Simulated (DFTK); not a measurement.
**AgCl (Chlorargyrite) under changes of volume**

One of the cells (20.458 Å³/atom); the others are scaled copies at fixed shape and fractional positions:

```
Ag Cl
1.0
     0.00000    2.73500    2.73500
     2.73500    0.00000    2.73500
     2.73500    2.73500    0.00000
Ag Cl
1 1
Cartesian
  0.0000 0.0000 0.0000
  2.7350 2.7350 2.7350
```

| Property | Result |
| --- | --- |
| Program | DFTK 0.8.2 |
| Functional | PBE |
| Potentials or basis | dojo.nc.sr.pbe.v0_4_1.standard.upf (PBE) |
| Cutoff | 1116 eV |
| k mesh | 8 × 8 × 8 |
| Occupations | fermi-dirac, width 0.05 eV |
| Spin | no spin polarisation |

```csv
volume (Å³/atom),energy over the lowest point (meV/atom),pressure (GPa)
19.231,?,?
19.640,44.28,6.6
20.049,29.06,5.2
20.458,17.40,3.8
20.868,8.89,2.7
21.277,3.19,1.6
21.686,0.00,0.7
```

Task: What does the run at 19.231 Å³/atom give?

Result: Energy over the lowest point 63.48 meV/atom; pressure 8.3 GPa.

Worked out: A Birch-Murnaghan fit of order 3 (a polynomial in V^(-2/3)) to the other rows has its minimum at 22.09 Å³/atom, just outside them, with B0 = V·E''(V) = 42 GPa and B' = 5.4. It gives 63.51 meV/atom at 19.231 Å³/atom, against the run's 63.48, and -dE/dV = 8.4 GPa, against 8.3.

Energies are extrapolated to zero smearing.

Caveats: the minimum lies near or beyond the end of the volumes run.

Cost: 7 timed runs behind this (PBE single point; inputs of 2 atoms) took 60 s to 1.7 min of wall time each (median 91 s), on one thread of Intel Xeon Platinum 8488C (Sapphire Rapids). Launch command: `julia --threads=1 run.jl`. The hosts were shared with other jobs.
